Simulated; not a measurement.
A plane-wave DFT run (scalar-relativistic PAW potentials unless the input names others): input and command.

```yaml
crystal:
  lattice:
    - [1.2132535622, 0.7004722707, 2.8825981466]
    - [-1.2132535622, 0.7004722707, 2.8825981466]
    - [0.0, -1.4009445414, 2.8825981466]
  atoms:
    - { symbol: C, position: [0.1663124582, 0.1663124582, 0.1663124582] }
    - { symbol: C, position: [0.8336875418, 0.8336875418, 0.8336875418] }
basis:
  ecutwfc: "20 eV"
kpoints:
  mp_grid: { grid: [12, 12, 12] }
hamiltonian:
  xc: lda
scf:
  occupations: { method: fixed }
  max_iter: 50
output:
  forces: true
  eigenvalues: true
  stress: true
```

```bash
dft run input.yaml --threads 1 --pin off --max-ram 3072MiB --backend cpu --events-out ev --progress --plain --runs-dir out
```

Question: What is wrong with this input?

Answer: The program refuses it, because of a cutoff far too low (basis.ecutwfc: 420 → "20 eV"). With the sound run's settings it is accepted.

Abridged log:
```
Error: inconsistent input (basis.ecutwfc, kpoints): the smallest per-k basis holds n_pw = 1 plane waves (k-point 26, counted from 0 among those solved) but the deck needs at least 5 band(s) per channel, and no run solves more bands than the smallest per-k basis has plane waves; raise basis.ecutwfc until the smallest per-k basis, which caps the automatic band count, holds at least 5 plane waves
```